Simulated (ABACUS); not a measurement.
Set up this calculation in ABACUS 3.10.1, as the native input.

```
Task                                          : single point
Functional                                    : PBEsol
Potentials or basis                           : PseudoDojo NC SR 0.4.1 PBEsol standard
Cutoff                                        : 1401 eV
Density cutoff                                : 5606 eV
Basis                                         : plane waves
k mesh                                        : 7 × 7 × 4
Occupations                                   : fermi-dirac, width 0.05 eV
Spin                                          : no spin polarisation
Radial cutoff of the potentials (pseudo_rcut) : 7 bohr
SCF threshold on the density                  : 1e-08
Max SCF steps                                 : 100
Eigensolver                                   : dav
Mixing                                        : broyden
Mixing share                                  : 0.7
Symmetry key                                  : 1
Bands                                         : 44
```

CdTe:

```
Te Cd
1.0
     4.63327    0.00000    0.00000
    -2.31663    4.01253    0.00000
     0.00000    0.00000    7.60243
Te Cd
2 2
Direct
  0.66667 0.33333 0.87464
  0.33333 0.66667 0.37464
  0.66667 0.33333 0.50036
  0.33333 0.66667 0.00036
```

Measurements of this composition are mostly on another form, of space group No. 216.

The input as run:

INPUT

```
INPUT_PARAMETERS
suffix              CdTe
calculation         scf
basis_type          pw
pseudo_dir          ./
symmetry            1
dft_functional      pbesol
ecutwfc             103
pseudo_rcut         7
nspin               1
nbands              44
ks_solver           dav
smearing_method     fd
smearing_sigma      0.00367493
scf_thr             1e-08
scf_nmax            100
mixing_type         broyden
mixing_beta         0.7
cal_force           1
cal_stress          1
kpar                4
```

STRU

```
ATOMIC_SPECIES
Te 127.6000 Te.upf
Cd 112.4140 Cd.upf

LATTICE_CONSTANT
1.8897261246

LATTICE_VECTORS
4.6332671542 0.0000000000 0.0000000000
-2.3166335771 4.0125270580 0.0000000000
0.0000000000 0.0000000000 7.6024321800

ATOMIC_POSITIONS
Direct

Te
0.0
2
0.6666666667 0.3333333333 0.8746354400 1 1 1
0.3333333333 0.6666666667 0.3746354400 1 1 1

Cd
0.0
2
0.6666666667 0.3333333333 0.5003645600 1 1 1
0.3333333333 0.6666666667 0.0003645600 1 1 1
```

KPT

```
K_POINTS
0
Gamma
7 7 4 0 0 0
```

Potentials or basis: PseudoDojo NC SR 0.4.1 PBEsol standard, plane waves.

Run with:

```bash
$ OMP_NUM_THREADS=1 mpirun -np 4 abacus > log
```

It gave:

The pressure is -1.2 GPa. The largest force is 0.005 eV/Å and the band gap on the k mesh is 0.58 eV, direct.

Caveat: spin-orbit coupling is left out, which moves the levels of the heavy elements.

Run time: 90 s on 4 MPI ranks on Intel(R) Xeon(R) 6975P-C (Granite Rapids), on a shared host, peak memory 1.6 GiB a rank.
